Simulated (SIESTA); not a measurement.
CuO (Tenorite):

```xyz
4
Lattice="2.3418 -1.7113 0.0000 2.3418 1.7113 0.0000 -0.8500 0.0000 5.0579" Properties=species:S:1:pos:R:3 pbc="T T T"
Cu    0.7459   -0.8557    2.5289
Cu    1.1709    0.8557    0.0000
O     1.7043    0.2793    3.7934
O     2.1293   -0.2793    1.2645
```

Base run:

```yaml
Program: SIESTA 5.4.2
Functional: PW91
Potentials_or_basis: PseudoDojo 0.4 standard (PBE files)
Basis: DZP (energy shift 0.003 Ry; two zetas on semicore shells)
Grid_cutoff: 800 Ry
Energy_shift: 0.003 Ry
k_mesh: 10 × 10 × 5
Occupations: fermi-dirac, width 0.05 eV
Spin: no spin polarisation
```

Its results: band gap on the k mesh none (metal or under the smearing width); pressure 6.2 GPa; largest force 0.120 eV/Å.

Question: After a change of settings the same cell gave: band gap on the k mesh none (metal or under the smearing width); pressure 11.0 GPa; largest force 0.034 eV/Å. Which change was it?
A. functional from PW91 to PBEsol; potentials or basis from PseudoDojo 0.4 standard (PBE files) to PseudoDojo 0.4 standard (PBEsol files)
B. functional from PW91 to revPBE
C. functional from PW91 to PBE
D. functional from PW91 to WC; potentials or basis from PseudoDojo 0.4 standard (PBE files) to PseudoDojo 0.4 standard (PBEsol files)

Answer: B.

revPBE binds less tightly than PW91, so the same cell stands under more pressure.

Caveats: short orbitals over semicore shells can move pressures by several GPa; the potentials were made for another functional, which shifts forces and pressure; the basis of atomic orbitals isn't converged, which shifts pressures, moduli and gaps; the run has no spin polarisation; semilocal functionals often make such compounds metallic where correlation or magnetic order opens a gap, which also shifts bond lengths.

Cost: 10 timed runs behind this (inputs of 4 atoms) took 22 to 60 s of wall time each (median 56 s), on one thread of Arm Neoverse V2 or Intel Xeon Platinum 8488C (Sapphire Rapids). Among them: PBE band structure, 22 s; PBEsol single point, 54 s; PW91 single point, 55 s; WC single point, 56 s; revPBE single point, 56 s; PBE single point, 57 s. Launch command of the longest: `siesta < CuO.fdf > CuO.out 2>&1`. This isn't a like-for-like benchmark. The hosts were shared with other jobs.
